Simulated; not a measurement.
Trial inputs on RbCaH3

All trials start from this input:

```yaml
crystal:
  lattice:
    - [4.547, 0.0, 0.0]
    - [0.0, 4.547, 0.0]
    - [0.0, 0.0, 4.547]
  atoms:
    - { symbol: Rb, position: [0.0, 0.0, 0.0] }
    - { symbol: Ca, position: [0.5, 0.5, 0.5] }
    - { symbol: H, position: [0.0, 0.5, 0.5] }
    - { symbol: H, position: [0.5, 0.0, 0.5] }
    - { symbol: H, position: [0.5, 0.5, 0.0] }
basis:
  ecutwfc: 420
kpoints:
  mp_grid: { grid: [4, 4, 4] }
hamiltonian:
  xc: pbe
scf:
  occupations: { method: gaussian, width: 0.1 }
output:
  forces: true
  stress: true
  eigenvalues: true
```

Command:

```bash
dft run input.yaml --threads 1 --pin off --max-ram 1331MiB --backend cpu --events-out ev --progress --plain --runs-dir out
```

The run converges in 6 SCF iterations on 10 irreducible k-points: pressure -0.12 GPa, gap on the sampled k-points 3.28 eV.

The inputs are trials, many of them unsound on purpose. Their numbers show the effect of the settings and aren't properties of the material. Each trial's input is given as a difference from the reference's; energies are extrapolated to zero smearing where there is one, and pressure is positive in compression.

Trial 1:

```diff
 crystal:
   lattice:
-    - [4.547, 0.0, 0.0]
-    - [0.0, 4.547, 0.0]
-    - [0.0, 0.0, 4.547]
+    - [4.547, 0.0, 0.0]
+    - [0.0, 4.547, 0.0]
+    - [4.547, 4.547, 0.0]
-basis:
-  ecutwfc: 420
+basis: {}
 scf:
+  max_iter: 80
+accuracy: medium
```

The program refuses the input:

```text
Error: invalid value for `crystal.lattice`: the lattice is degenerate (Ω = 0 Å³): its volume is under 1e-10 Å³
```

Next try, with these keys changed back:

```diff
 crystal:
   lattice:
-    - [4.547, 0.0, 0.0]
-    - [0.0, 4.547, 0.0]
-    - [4.547, 4.547, 0.0]
+    - [4.547, 0.0, 0.0]
+    - [0.0, 4.547, 0.0]
+    - [0.0, 0.0, 4.547]
```

The run converges in 6 SCF iterations on 10 irreducible k-points: the reference's energy to 0.01 meV per atom, pressure -0.12 GPa, gap on the sampled k-points 3.28 eV.

Trial 2:

```diff
-basis:
-  ecutwfc: 420
+basis: {}
 kpoints:
-  mp_grid: { grid: [4, 4, 4] }
+  mp_grid: { grid: [3, 2, 2] }
+  band_path: { path: ["Γ", Z9, X], npoints: 5 }
 scf:
+  lower_state_search: standard
+  n_extra_bands: 0
+  max_iter: 80
+  convergence: { dr2_threshold: "1e-7 eV" }
```

The program refuses the input:

```text
Error: YAML parse error: error: line 15 column 22: kpoints.band_path.path[1]: unknown high-symmetry label `Z9` — for an off-label point use a fractional reciprocal coordinate `[kx, ky, kz]`, each a number such as 0.5 or 1/3
```

Next try, with these keys changed back:

```diff
 kpoints:
-  band_path: { path: ["Γ", Z9, X], npoints: 5 }
```

The program refuses the input:

```text
Error: inconsistent input (scf.n_extra_bands, scf.occupations.method): n_bands = 11 leaves no empty band above the 11 bands per channel that the deck's 22 electrons occupy, and the occupations search for the Fermi level (a smearing at a finite width, or tetrahedra): a level found among occupied bands alone can fill a metal as an insulator …
```

Next try, with these keys changed back:

```diff
 scf:
-  n_extra_bands: 0
```

The run converges in 6 SCF iterations on 6 irreducible k-points: energy 8.37 meV per atom above the reference, pressure 0.12 GPa, gap on the sampled k-points 3.28 eV. It warns that the SCF threshold is loose for the stress; that the mesh lowers the symmetry.

Trial 3:

```diff
 basis:
-  ecutwfc: 420
+  ecutwfc: 180
 output:
-  forces: true
-  stress: true
+  forces: false
+  stress: false
```

The run converges in 6 SCF iterations on 10 irreducible k-points: energy 750 meV per atom above the reference, gap on the sampled k-points 3.32 eV. It warns that the cutoff lies under the recommended one, 420 eV for these potentials; that the model core charge isn't resolved on the dense grid.

Trial 4:

```diff
 kpoints:
-  mp_grid: { grid: [4, 4, 4] }
+  mp_grid: { grid: [1, 1, 1] }
 hamiltonian:
+  dispersion: d3bjatm
 scf:
+  eigensolver: { kind: davidson }
+  max_iter: 75
```

The run converges in 6 SCF iterations on 1 irreducible k-point: pressure -8.58 GPa, gap on the sampled k-points 6.91 eV.

Trial 5:

```diff
 scf:
-  occupations: { method: gaussian, width: 0.1 }
+  occupations: { method: fermi_dirac, width: 0.014 }
+  mixing: { beta: 0.094, preconditioner: kerker }
+  max_iter: 51
```

The run converges in 9 SCF iterations on 10 irreducible k-points: the reference's energy to 0.01 meV per atom, pressure -0.12 GPa, gap on the sampled k-points 3.28 eV.

Trial 6 (volume scaled):

```diff
 crystal:
   lattice:
-    - [4.547, 0.0, 0.0]
-    - [0.0, 4.547, 0.0]
-    - [0.0, 0.0, 4.547]
+    - [4.4271630919, 0.0, 0.0]
+    - [0.0, 4.4271630919, 0.0]
+    - [0.0, 0.0, 4.4271630919]
 basis:
-  ecutwfc: 420
+  ecutwfc: 170
 kpoints:
-  mp_grid: { grid: [4, 4, 4] }
+  mp_grid: { grid: [2, 3, 5] }
+  band_path: { path: [[0, 0, 0], [0.5, 0, 0], [0.5, 0.5, 0.5]], npoints: 4 }
 scf:
+  n_extra_bands: 3
+  eigensolver: { mixed_precision: false }
+  max_iter: 51
```

The run converges in 6 SCF iterations on 12 irreducible k-points: energy 1.04 eV per atom above the reference, pressure 1.54 GPa (unreliable at so low a cutoff), gap on the sampled k-points 3.55 eV. It warns that the cutoff lies under the recommended one, 420 eV for these potentials; that the mesh lowers the symmetry.